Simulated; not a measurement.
# MoSe2: the cell at several levels of theory, part 2 of 3

Plane waves. Earlier steps stand in the parts before.

## (3) Relaxation with r2SCAN+rVV10

It starts from the cell of step 2.

input.yaml reads:

```yaml
crystal:
  lattice:
    - [1.6413134859, 0.9476127829, 6.3302395699]
    - [-1.6413134859, 0.9476127829, 6.3302395699]
    - [0.0, -1.8952255658, 6.3302395699]
  atoms:
    - { symbol: Mo, position: [0.6668176433, 0.6668176433, 0.6668176433] }
    - { symbol: Se, position: [0.4214063037, 0.4214063037, 0.4214063037] }
    - { symbol: Se, position: [0.245443053, 0.245443053, 0.245443053] }
kpoints:
  mp_grid: { grid: [8, 8, 8] }
hamiltonian:
  xc: r2scan
  dispersion: rvv10
scf:
  occupations: { method: fermi_dirac, width: 0.02 }
relax:
  f_tol: 0.005
  cell: {}
output:
  write_density: true
  write_potential: true
  elf: true
  volumetric_format: npy
```

The run is started by

```sh
dft run input.yaml --threads 2 --pin off --max-ram 2211MiB --backend cpu --events-out ev --progress --plain --runs-dir out
```

What it wrote:

```text
Warning: RAYON_NUM_THREADS=2 ignored (pool sized by the plan → 2); use --threads N
basis.fft_grid_basis auto: the FFT boxes are laid along the combinations [[1, -1, 0], [0, 1, 0], [0, -1, 1]] of the cell's own vectors, 3.283, 6.608 and 3.283 Å long. The dense box has 27×54×27 points. Along the cell's own vectors, as sized, it would have 54×54×54, 4.00 times as many. Of the 6 symmetry operations that the crystal satisfies within crystal.symmetry.tolerance (time reversal apart; of a slab, those that keep its plane) the dense box along the cell's own vectors carries 6, and the one as laid loses 4 of those. basis.fft_grid_basis: typed keeps the cell's own vectors: state it where this run's energies or levels are differenced outside the engine with another run's, or held beside a run that keeps those vectors. Those combinations have planes normal to reciprocal vector 3, as the cell's own vectors have. Each planar average written beside output.write_density, output.write_potential has a row for each plane of the box: 27. The volumetric files lie along those combinations, not along the cell's own vectors: a cube or XSF file states them, and fields.json those of NumPy files.
Engine: dft, aarch64-unknown-linux-gnu
Pseudopotentials: kind: paw
Pseudopotential: Mo, paw, valence charge 14, recommended cutoff 500 eV (meta_gga), Mo.paw
Pseudopotential: Se, paw, valence charge 16, recommended cutoff 500 eV (meta_gga), Se.paw
Functional definition: r2SCAN+rVV10
  parameter k0 = 0.174
  parameter k1 = 0.065
  parameter a1 = 4.9479
  exchange = r2scan_x(k0 = k0, k1 = k1, a1 = a1)
  correlation = r2scan_c + rvv10(11.95, 0.0093)
Crystal: 3 atoms, lattice volume = 59.074 Å³
Basis set: ecut = 500 eV, 1457 PW (Γ), FFT grids on a1−a2, a2, −a2+a3, exchange–correlation on 108×216×108 points (64 copies of the dense FFT grid, shifted against one another)
Bands: 28, of which v1, the nominal top of the filled ones, is band 23 counted from 1 (22 counted from 0)
Symmetry: 6 space group operations
Space group: R3m (ITA 160), of the structure as read, at distance tolerance 3.9e-5 Å
k-points: 65 of 512 (time reversal used)
Non-local potential: Mo, projectors of the file, l = 0: 3, l = 1: 2, l = 2: 2, l = 3: 1
Non-local potential: Se, projectors of the file, l = 0: 2, l = 1: 2, l = 2: 3, l = 3: 1
PAW form: soft (Blöchl's): semilocal exchange-correlation on the pseudo side does not see the compensation charge
rVV10 density: all electrons in the spheres
PAW frozen core: Mo, regenerated for the run's functional (the file was generated under x = pbe(κ = 0.804, μ = 0.2195149727645171), c = pbe(β = 0.06672455060314922))
PAW frozen core: Se, regenerated for the run's functional (the file was generated under x = pbe(κ = 0.804, μ = 0.2195149727645171), c = pbe(β = 0.06672455060314922))
PAW one-centre angular grid: Mo, 590 points (default); XC on 160 Gauss nodes
PAW one-centre angular grid: Se, 590 points (default); XC on 160 Gauss nodes
Initial density: superposition of atomic densities (neutral atoms: chi_scale 0, normalization atom), corrected by the library's trained network
Initial wavefunctions: pseudopotential atomic-orbital guess
Functional: x = r2scan, c = r2scan + rvv10(b = 11.95, C = 0.0093); τ floored in thin density (d = 2e-4 eV/Å³)
SCF iter   1: F=—  HF=-15922.013062 eV  |F-HF|=—  |Δ(HF+E_count)|=         —  Δρ=1.41e-2  dr2=2.83e-1  dr2_τ=3.57e-2  ethr=1.77e-3  ⟨swp⟩=6.2  Hψ=7358  notcnv=0
preconditioner: auto → Resta (q_TF=auto, 2.617 Å⁻¹)  ε∞=6.0  [insulator: Δε(μ)=0.955 eV  Ē_g=9.188 eV  σ=0.020 eV  W_gap=1.00  n_scr=22 (ndim 8)  ℏωp=20.5 eV  f_vac=0.027  D(μ)=0.00/eV (n_scr^D=0)  ε∞_Penn≈6.0]
SCF iter   2: F=—  HF=-15922.023421 eV  |F-HF|=—  |Δ(HF+E_count)|=   1.04e-2  Δρ=6.06e-3  dr2=2.84e-2  dr2_τ=1.42e-2  ethr=6.15e-4  ⟨swp⟩=2.7  Hψ=3113  notcnv=0  defer=63
SCF iter   3: F=—  HF=-15922.022900 eV  |F-HF|=—  |Δ(HF+E_count)|=   5.21e-4  Δρ=3.05e-3  dr2=2.24e-3  dr2_τ=1.48e-4  ethr=6.18e-5  ⟨swp⟩=2.2  Hψ=2422  notcnv=0  defer=63
SCF iter   4: F=—  HF=-15922.025403 eV  |F-HF|=—  |Δ(HF+E_count)|=   2.50e-3  Δρ=3.64e-4  dr2=1.23e-4  dr2_τ=1.22e-5  ethr=4.87e-6  ⟨swp⟩=3.0  Hψ=3492  notcnv=0  defer=63
SCF iter   5: F=—  HF=-15922.025313 eV  |F-HF|=—  |Δ(HF+E_count)|=   9.08e-5  Δρ=1.86e-4  dr2=2.14e-5  dr2_τ=1.33e-6  ethr=2.67e-7  ⟨swp⟩=2.0  Hψ=3185  notcnv=0  defer=63
SCF iter   6: F=—  HF=-15922.025310 eV  |F-HF|=—  |Δ(HF+E_count)|=   2.78e-6  Δρ=5.19e-5  dr2=3.08e-6  dr2_τ=2.31e-7  ethr=4.65e-8  ⟨swp⟩=2.0  Hψ=3187  notcnv=0  defer=63
SCF iter   7: F=—  HF=-15922.025311 eV  |F-HF|=—  |Δ(HF+E_count)|=   7.50e-7  Δρ=1.59e-5  dr2=2.90e-7  dr2_τ=6.23e-9  ethr=6.69e-9  ⟨swp⟩=2.0  Hψ=2205  notcnv=0  defer=63
SCF iter   8: F=-15922.025311 eV  HF=-15922.025311 eV  |F-HF|=7.64e-10  |Δ(HF+E_count)|=   3.19e-8  Δρ=1.96e-6  dr2=2.26e-9  dr2_τ=5.68e-11  ethr=2.17e-10  ⟨swp⟩=8.5  Hψ=11718  notcnv=0
SCF 1 converged in 8 iterations: F = -15922.025311 eV  dr2 = 2.26e-9
  Residual-converged pass: ⟨swp⟩=1.0  Hψ=2081  notcnv=0  max |occ|·‖R‖ = 7.0e-9 eV (tolerance 1.0e-8 eV)  dr2=2.26e-9  dr2_τ=5.68e-11  dr2_onsite=8.07e-10  max |Δocc| = 2.1e-21
relax step   1: F+E_penalty+E_count = -15922.02531055 eV  Δ(F+E_penalty+E_count) = +0.000e0 eV  max|allowed force component| = 2.335e-1 eV/Å  Δτ_max = 0.0000 Å  P = +1.393 GPa  Ω = 59.074 Å³  (8 SCF iters, dr2 threshold 1.00e-7 eV, accepted)
Crystal: 3 atoms, lattice volume = 66.438 Å³
Basis set: ecut = 500 eV, 1711 PW (Γ), FFT grids on a1−a2, a2, −a2+a3, exchange–correlation on 108×216×108 points (64 copies of the dense FFT grid, shifted against one another)
rVV10 density: all electrons in the spheres
Initial density: handed on by an earlier stage of this run
Initial wavefunctions: those handed on with the density
iter 1 solved again at ethr=4.46e-4 eV; its pass at ethr=3.10e-3 eV (dr2=2.05e-1 eV) is discarded
SCF iter   1: F=—  HF=-15921.286690 eV  |F-HF|=—  |Δ(HF+E_count)|=         —  Δρ=1.33e-2  dr2=2.05e-1  dr2_τ=3.54e-1  ethr=4.46e-4  ⟨swp⟩=1.0  Hψ=9614  notcnv=0
preconditioner: auto → Resta (q_TF=auto, 2.566 Å⁻¹)  ε∞=5.8  [insulator: Δε(μ)=0.670 eV  Ē_g=8.828 eV  σ=0.020 eV  W_gap=1.00  n_scr=22 (ndim 8)  ℏωp=19.3 eV  f_vac=0.140  D(μ)=0.00/eV (n_scr^D=0)  ε∞_Penn≈5.8]
SCF iter   2: F=—  HF=-15921.930182 eV  |F-HF|=—  |Δ(HF+E_count)|=   6.43e-1  Δρ=8.46e-3  dr2=6.52e-2  dr2_τ=1.28e-3  ethr=4.46e-4  ⟨swp⟩=3.0  Hψ=2955  notcnv=0
SCF iter   3: F=—  HF=-15921.927662 eV  |F-HF|=—  |Δ(HF+E_count)|=   2.52e-3  Δρ=4.43e-3  dr2=3.49e-2  dr2_τ=4.17e-3  ethr=1.42e-4  ⟨swp⟩=3.0  Hψ=3578  notcnv=0  defer=1
SCF iter   4: F=—  HF=-15921.923543 eV  |F-HF|=—  |Δ(HF+E_count)|=   4.12e-3  Δρ=1.48e-3  dr2=1.72e-3  dr2_τ=1.11e-4  ethr=7.58e-5  ⟨swp⟩=3.4  Hψ=3482  notcnv=0  defer=11
SCF iter   5: F=—  HF=-15921.923773 eV  |F-HF|=—  |Δ(HF+E_count)|=   2.31e-4  Δρ=5.46e-4  dr2=4.74e-4  dr2_τ=2.49e-5  ethr=3.74e-6  ⟨swp⟩=2.0  Hψ=3802  notcnv=0  defer=53
SCF iter   6: F=—  HF=-15921.923793 eV  |F-HF|=—  |Δ(HF+E_count)|=   1.93e-5  Δρ=1.87e-4  dr2=4.07e-5  dr2_τ=1.89e-6  ethr=1.03e-6  ⟨swp⟩=2.0  Hψ=3220  notcnv=0  defer=53
SCF iter   7: F=—  HF=-15921.923790 eV  |F-HF|=—  |Δ(HF+E_count)|=   2.75e-6  Δρ=8.94e-5  dr2=5.30e-6  dr2_τ=8.53e-8  ethr=8.84e-8  ⟨swp⟩=2.0  Hψ=3197  notcnv=0  defer=53
SCF iter   8: F=-15921.923792 eV  HF=-15921.923792 eV  |F-HF|=6.45e-8  |Δ(HF+E_count)|=   2.18e-6  Δρ=1.80e-5  dr2=1.94e-7  dr2_τ=6.07e-9  ethr=6.52e-10  ⟨swp⟩=7.9  Hψ=13705  notcnv=0
SCF 2 converged in 8 iterations: F = -15921.923792 eV  dr2 = 1.94e-7
relax step   2: F+E_penalty+E_count = -15921.92379225 eV  Δ(F+E_penalty+E_count) = +1.015e-1 eV  max|allowed force component| = 1.008e0 eV/Å  Δτ_max = 0.1689 Å  P = -0.138 GPa  Ω = 66.438 Å³  energy of the carried Pulay correction = -1.188e-3 eV  (8 SCF iters, dr2 threshold 3.00e-7 eV, rejected (line search))
Crystal: 3 atoms, lattice volume = 61.589 Å³
Basis set: ecut = 500 eV, 1529 PW (Γ), FFT grids on a1−a2, a2, −a2+a3, exchange–correlation on 108×216×108 points (64 copies of the dense FFT grid, shifted against one another)
rVV10 density: all electrons in the spheres
iter 1 solved again at ethr=2.54e-4 eV; its pass at ethr=3.10e-3 eV (dr2=1.17e-1 eV) is discarded
SCF iter   1: F=—  HF=-15922.012191 eV  |F-HF|=—  |Δ(HF+E_count)|=         —  Δρ=8.94e-3  dr2=1.19e-1  dr2_τ=1.41e-1  ethr=2.54e-4  ⟨swp⟩=1.0  Hψ=9279  notcnv=0
preconditioner: auto → Resta (q_TF=auto, 2.599 Å⁻¹)  ε∞=6.0  [insulator: Δε(μ)=0.987 eV  Ē_g=9.019 eV  σ=0.020 eV  W_gap=1.00  n_scr=22 (ndim 8)  ℏωp=20.1 eV  f_vac=0.041  D(μ)=0.00/eV (n_scr^D=0)  ε∞_Penn≈6.0]
SCF iter   2: F=—  HF=-15922.046827 eV  |F-HF|=—  |Δ(HF+E_count)|=   3.46e-2  Δρ=6.01e-3  dr2=2.58e-2  dr2_τ=1.42e-3  ethr=2.54e-4  ⟨swp⟩=2.9  Hψ=2787  notcnv=0
SCF iter   3: F=—  HF=-15922.045921 eV  |F-HF|=—  |Δ(HF+E_count)|=   9.06e-4  Δρ=2.62e-3  dr2=1.02e-2  dr2_τ=1.08e-3  ethr=5.61e-5  ⟨swp⟩=2.0  Hψ=2590  notcnv=0  defer=1
SCF iter   4: F=—  HF=-15922.045850 eV  |F-HF|=—  |Δ(HF+E_count)|=   7.12e-5  Δρ=8.49e-4  dr2=5.48e-4  dr2_τ=1.82e-5  ethr=2.22e-5  ⟨swp⟩=2.2  Hψ=2605  notcnv=0  defer=3
SCF iter   5: F=—  HF=-15922.045916 eV  |F-HF|=—  |Δ(HF+E_count)|=   6.64e-5  Δρ=2.26e-4  dr2=4.31e-5  dr2_τ=1.43e-6  ethr=1.19e-6  ⟨swp⟩=2.0  Hψ=3150  notcnv=0  defer=3
SCF iter   6: F=—  HF=-15922.045915 eV  |F-HF|=—  |Δ(HF+E_count)|=   1.93e-6  Δρ=9.58e-5  dr2=6.43e-6  dr2_τ=5.69e-7  ethr=9.37e-8  ⟨swp⟩=2.0  Hψ=3247  notcnv=0  defer=3
SCF iter   7: F=—  HF=-15922.045918 eV  |F-HF|=—  |Δ(HF+E_count)|=   3.85e-6  Δρ=4.55e-5  dr2=1.11e-6  dr2_τ=3.70e-8  ethr=1.40e-8  ⟨swp⟩=2.0  Hψ=3247  notcnv=0  defer=3
SCF iter   8: F=—  HF=-15922.045919 eV  |F-HF|=—  |Δ(HF+E_count)|=   6.37e-7  Δρ=7.92e-6  dr2=3.20e-8  dr2_τ=1.31e-9  ethr=2.40e-9  ⟨swp⟩=2.0  Hψ=2402  notcnv=0  defer=3
SCF iter   9: F=—  HF=-15922.045919 eV  |F-HF|=—  |Δ(HF+E_count)|=   3.05e-8  Δρ=1.52e-6  dr2=1.47e-9  dr2_τ=3.14e-11  ethr=6.95e-11  ⟨swp⟩=2.0  Hψ=2402  notcnv=0  defer=3
SCF iter  10: F=—  HF=-15922.045919 eV  |F-HF|=—  |Δ(HF+E_count)|=  8.17e-10  Δρ=3.23e-7  dr2=8.50e-11  dr2_τ=2.29e-12  ethr=3.19e-12  ⟨swp⟩=2.0  Hψ=2592  notcnv=0  defer=3
SCF iter  11: F=—  HF=-15922.045919 eV  |F-HF|=—  |Δ(HF+E_count)|=  3.27e-11  Δρ=1.66e-7  dr2=3.23e-11  dr2_τ=3.19e-12  ethr=1.00e-12  ⟨swp⟩=6.1  Hψ=8526  notcnv=0
SCF iter  12: F=-15922.045919 eV  HF=-15922.045919 eV  |F-HF|=3.64e-12  |Δ(HF+E_count)|=  1.82e-12  Δρ=3.42e-8  dr2=5.76e-13  dr2_τ=4.11e-14  ethr=1.00e-12  ⟨swp⟩=5.5  Hψ=7801  notcnv=0
SCF 3 converged in 12 iterations: F = -15922.045919 eV  dr2 = 5.76e-13
relax step   3: F+E_penalty+E_count = -15922.04591904 eV  Δ(F+E_penalty+E_count) = -2.061e-2 eV  max|allowed force component| = 2.224e-2 eV/Å  Δτ_max = 0.0571 Å  P = +0.071 GPa  Ω = 61.589 Å³  energy of the carried Pulay correction = -4.219e-4 eV  (12 SCF iters, accepted)
[... 11 lines left out ...]
relax step   4: F+E_penalty+E_count = -15922.04639542 eV  Δ(F+E_penalty+E_count) = -4.764e-4 eV  max|allowed force component| = 1.283e-2 eV/Å  Δτ_max = 0.0058 Å  P = +0.070 GPa  Ω = 61.771 Å³  energy of the carried Pulay correction = -4.518e-4 eV  (6 SCF iters, dr2 threshold 3.00e-7 eV, accepted)
[... 12 lines left out ...]
relax step   5: F+E_penalty+E_count = -15922.04643930 eV  Δ(F+E_penalty+E_count) = -4.388e-5 eV  max|allowed force component| = 1.611e-2 eV/Å  Δτ_max = 0.0028 Å  P = -0.101 GPa  Ω = 61.940 Å³  energy of the carried Pulay correction = -4.794e-4 eV  (5 SCF iters, dr2 threshold 1.14e-7 eV, accepted)
[... 10 lines left out ...]
relax step   6: F+E_penalty+E_count = -15922.04646048 eV  Δ(F+E_penalty+E_count) = -2.117e-5 eV  max|allowed force component| = 1.064e-3 eV/Å  Δτ_max = 0.0008 Å  P = -0.005 GPa  Ω = 61.923 Å³  energy of the carried Pulay correction = -4.767e-4 eV  (5 SCF iters, dr2 threshold 3.76e-8 eV, accepted)
Basis set: ecut = 500 eV, 1535 PW (Γ), FFT grids on a1−a2, a2, −a2+a3, exchange–correlation on 108×240×108 points (64 copies of the dense FFT grid, shifted against one another)
rVV10 density: all electrons in the spheres
Initial wavefunctions: pseudopotential atomic-orbital guess (no wavefunctions were taken with the density)
iter 1 solved again at ethr=1.04e-7 eV; its pass at ethr=3.10e-3 eV (dr2=4.77e-5 eV) is discarded
SCF iter   1: F=—  HF=-15922.046915 eV  |F-HF|=—  |Δ(HF+E_count)|=         —  Δρ=1.22e-4  dr2=6.05e-7  dr2_τ=5.29e-6  ethr=1.04e-7  ⟨swp⟩=4.0  Hψ=12078  notcnv=0
preconditioner: auto → Resta (q_TF=auto, 2.596 Å⁻¹)  ε∞=5.9  [insulator: Δε(μ)=1.096 eV  Ē_g=9.007 eV  σ=0.020 eV  W_gap=1.00  n_scr=22 (ndim 8)  ℏωp=20.0 eV  f_vac=0.062  D(μ)=0.00/eV (n_scr^D=0)  ε∞_Penn≈5.9]
SCF iter   2: F=—  HF=-15922.046967 eV  |F-HF|=—  |Δ(HF+E_count)|=   5.18e-5  Δρ=6.25e-5  dr2=1.58e-7  dr2_τ=7.63e-7  ethr=1.31e-9  ⟨swp⟩=2.0  Hψ=3315  notcnv=0
SCF iter   3: F=—  HF=-15922.046974 eV  |F-HF|=—  |Δ(HF+E_count)|=   7.19e-6  Δρ=5.21e-6  dr2=1.31e-8  dr2_τ=3.26e-9  ethr=3.44e-10  ⟨swp⟩=2.0  Hψ=2809  notcnv=0
SCF iter   4: F=—  HF=-15922.046974 eV  |F-HF|=—  |Δ(HF+E_count)|=   1.37e-8  Δρ=1.96e-6  dr2=1.55e-9  dr2_τ=4.65e-10  ethr=2.86e-11  ⟨swp⟩=2.9  Hψ=3204  notcnv=0
SCF iter   5: F=—  HF=-15922.046974 eV  |F-HF|=—  |Δ(HF+E_count)|=  6.18e-10  Δρ=7.75e-7  dr2=1.25e-10  dr2_τ=8.93e-11  ethr=3.37e-12  ⟨swp⟩=2.0  Hψ=2311  notcnv=0
SCF iter   6: F=-15922.046974 eV  HF=-15922.046974 eV  |F-HF|=1.09e-11  |Δ(HF+E_count)|=  6.89e-10  Δρ=1.24e-7  dr2=7.31e-12  dr2_τ=1.98e-12  ethr=1.00e-12  ⟨swp⟩=6.1  Hψ=8485  notcnv=0
SCF 7 converged in 6 iterations: F = -15922.046974 eV  dr2 = 7.31e-12
relax step   7: F+E_penalty+E_count = -15922.04697423 eV  Δ(F+E_penalty+E_count) = -5.137e-4 eV  max|allowed force component| = 9.664e-4 eV/Å  Δτ_max = 0.0000 Å  P = -0.003 GPa  Ω = 61.923 Å³  stress off target by 4.09e-3 GPa  SCF on the basis re-selected at this cell (its energy is not comparable with the rows above)  (6 SCF iters)
basis re-selected at this cell: Δ(F+E_penalty+E_count) = -5.137e-4 eV, ΔP = +0.003 GPa vs the last step (what re-selecting the basis moved, of the pressure what is left beyond the Pulay correction that the steps carried, after the strain that the cell walked since its last selection, with what the two solves' SCF thresholds leave and, on support functions, any second-order correction that the steps lacked; it is no measure of the basis error at this ecutwfc). The dense FFT grid was sized anew with the basis: this SCF ran on 27×60×27 points, the steps before it on 27×54×27, so part of this shift can come from that change (see relax.cell in the input reference). This SCF's stress stands 4.09e-3 GPa from its target on what of the cell is left free (relax.cell.stress_tol is 5.00e-2 GPa) and its largest allowed force component is 9.66e-4 eV/Å (relax.f_tol is 5.00e-3 eV/Å): within both
SCF converged after 6 iterations
Free energy (F): -15922.046974 eV
Harris-Foulkes:  -15922.046974 eV  (|F-HF|=1.09e-11)
Internal energy: -15922.046974 eV  (E = F + TS)
E sigma→0 (E₀):  -15922.046974 eV
Fermi energy:    12.411206 eV
--- Per-component energies (eV) ---
  E_band       = -872.468362
  E_kinetic    = 678.543450
  E_local      = -6057.767143  (includes V_loc(G=0)·N_el)
  E_nonlocal   = -1047.477123
  E_hartree    = 2862.990173
  E_xc         = -371.807269
  E_vxc        = -467.621538  (∫ρ·V_xc dr)
  E_paw        = -7067.579946  (= ΣΔE_a)
  E_vpaw       = 268.650865  (= ΣTr[D̂ρ^β])
  E_aug_tail   = -0.000412  (compensation charges beyond the density's cutoff)
  E_vtau       = 27.223259  (kinetic-family band-sum trace: ∫τ·v_τ [+ j·A + Jᵃ·Aᵃ] dr)
  E_ewald      = -4915.197959
  E_core_change = -3.750744  (= ΣΔE_core)
  E_smearing   = -0.000000  (= −TS)
  E_closure    = 0.000000  (closes the sum)
  Σ components = -15922.046974   (vs F -15922.046974, Δ=0.00e0)
--- Forces (eV/Å), atoms counted from 1 ---
  atom   1  Mo     0.00000000    -0.00000000    -0.00035609
  atom   2  Se    -0.00000000     0.00000000    -0.00061049
  atom   3  Se     0.00000000    -0.00000000     0.00096636
  max |Σ_I F_I| component: 2.32e-7 eV/Å
--- Stress (GPa, compression-positive) ---
       -0.004087       0.000000      -0.000000
        0.000000      -0.004087       0.000000
       -0.000000       0.000000       0.000280
  P = ⅓ Tr σ = -0.0026 GPa (-0.026 kbar)
--- Band table (eV; the first three rows and the last of 65) ---
  k-point 0: bands = ["-51.3188", "-36.7510", "-36.7510", "-36.7497", "-36.7497", "-36.7139", "-36.7139", "-36.7111", "-36.7111", "-36.6983", "-36.6940", "-24.7307", "-24.5573", "-24.5573", "-3.5268", "-2.1082", "5.2368", "9.1518", "9.1518", "10.1638", "10.1638", "10.8265", "10.9097", "14.4023", "14.4023", "14.7860", "14.7860", "17.6094"]
  k-point 1: bands = ["-51.3152", "-36.7509", "-36.7503", "-36.7497", "-36.7490", "-36.7141", "-36.7140", "-36.7113", "-36.7112", "-36.6980", "-36.6937", "-24.7217", "-24.5976", "-24.5664", "-3.3025", "-2.0077", "5.5126", "8.6290", "9.3669", "9.3703", "9.8194", "10.7995", "11.1374", "13.9211", "14.1947", "14.4780", "14.7095", "18.6153"]
  k-point 2: bands = ["-51.3066", "-36.7508", "-36.7496", "-36.7486", "-36.7474", "-36.7145", "-36.7142", "-36.7119", "-36.7114", "-36.6972", "-36.6929", "-24.6997", "-24.6940", "-24.5883", "-2.7009", "-1.7407", "6.1032", "7.5693", "8.1649", "9.1601", "9.9276", "10.4544", "10.6066", "13.2094", "13.9295", "14.7042", "15.1746", "19.3051"]
  k-point 64: bands = ["-51.3188", "-36.7510", "-36.7510", "-36.7497", "-36.7497", "-36.7140", "-36.7140", "-36.7110", "-36.7110", "-36.6982", "-36.6942", "-24.7308", "-24.5573", "-24.5573", "-3.2763", "-2.4920", "6.2991", "8.4839", "9.1344", "9.1344", "10.1935", "10.1935", "11.8887", "14.5170", "14.5170", "14.6397", "14.6397", "18.0881"]
--- Relaxed structure (6 steps of the walk, 5 accepted, 1 SCFs on fresh bases) ---
  F+E_penalty+E_count = -15922.04697423 eV   max|allowed force component| = 9.664e-4 eV/Å   (the final SCF, on the basis selected at the relaxed cell)
  cell:  # Å, volume = 61.9233 Å³
    - [1.6541570353483783, 0.9550280096403005, 6.532961516067859]
    - [-1.6541570353483783, 0.9550280096403005, 6.532961516067859]
    - [2.1893700184769568e-33, -1.9100560192806, 6.532961516067859]
  atoms:
    - { symbol: Mo, position: [0.6667997437876741, 0.6667997437876741, 0.6667997437876741] }
    - { symbol: Se, position: [0.4179202111098484, 0.4179202111098484, 0.41792021110984834] }
    - { symbol: Se, position: [0.24894704510247748, 0.24894704510247748, 0.24894704510247748] }
```

It took 2.1 min on 2 threads of Arm Neoverse V1, shared host; peak memory 0.62 GiB.

The path of the relaxation:

```csv
step,energy change (meV/atom),largest force (eV/Å),pressure (GPa),volume (Å³/atom)
1,0.0,0.2335,1.39,19.691
2*,33.8,1.0077,-0.14,22.146
3,-6.9,0.0222,0.07,20.530
4,-7.0,0.0128,0.07,20.590
5,-7.0,0.0161,-0.10,20.647
6,-7.0,0.0011,-0.01,20.641
7,-7.2,0.0010,0.00,20.641
```

A star marks a trial step that the optimiser took back.

Step 7 solves the same cell on a plane-wave basis chosen anew, so the energy can jump there without a move.

The table lists every geometry solved, with passes on a fresh basis, whose energies don't compare exactly with the rows above.

|  | before | after | change |
| --- | --- | --- | --- |
| a (Å) | 3.283 | 3.308 | +0.78 % |
| c (Å) | 18.991 | 19.599 | +3.20 % |
| volume (Å³/atom) | 19.691 | 20.641 | +4.82 % |
| shortest distance (Å) | 2.526 | 2.527 | +0.06 % |
| space group | R3m | R3m | same |

The maps below are laid out on this run's own conventional cell (a, b, c = 3.308, 3.308, 19.599 Å).

Density in a lattice plane of the grid's cell (edges 3.31 and 19.60 Å, at 0.000 of the third edge), which holds Mo and Se.

Ten even steps from '0' (0.02 e/Å³) to '9' (44.41 e/Å³):
```
000000
000000
000000
000000
000000
000000
100000
000000
000000
000000
000000
300000
000000
000000
900000
000000
000000
000000
000000
000000
```
Columns run along the first of these edges and rows up along the second, over one cell in 6 and 20 even steps from the bottom left corner. Atoms in the plane (fractional): Mo at (1.00, 0.67), Se at (1.00, 0.42), Se at (0.00, 0.25).

ELF in the same plane.

Ten even steps from ' ' (0.01) to '@' (0.89):
```
  ::++##++::
  ::##%%##::
    ..::..  
    ++##++  
..--######--
%%==::++::==
**##..--..##
..--######--
  ..##%%##..
--..      ..
@@@@##  ##@@
::####..####
----..::..--
****::..::**
  **##..##**
@@@@++  ++@@
    ..--..  
  ::##%%##::
  ::++##++::
==--::--::--
```
Columns run along the first of these edges and rows up along the second, over one cell in 6 and 20 even steps from the bottom left corner. Atoms in the plane (fractional): Mo at (1.00, 0.67), Se at (1.00, 0.42), Se at (0.00, 0.25).

Both are smooth fields of the valence electrons: close to the nuclei they are not physical.

Maxima of ELF outside the ion cores: 0.89 beside Se, off the lines to its neighbours, 1.0 Å from Se; 0.80 on the Se–Mo line, 0.9 Å from Se.

(Part 2 of 3 ends here.)
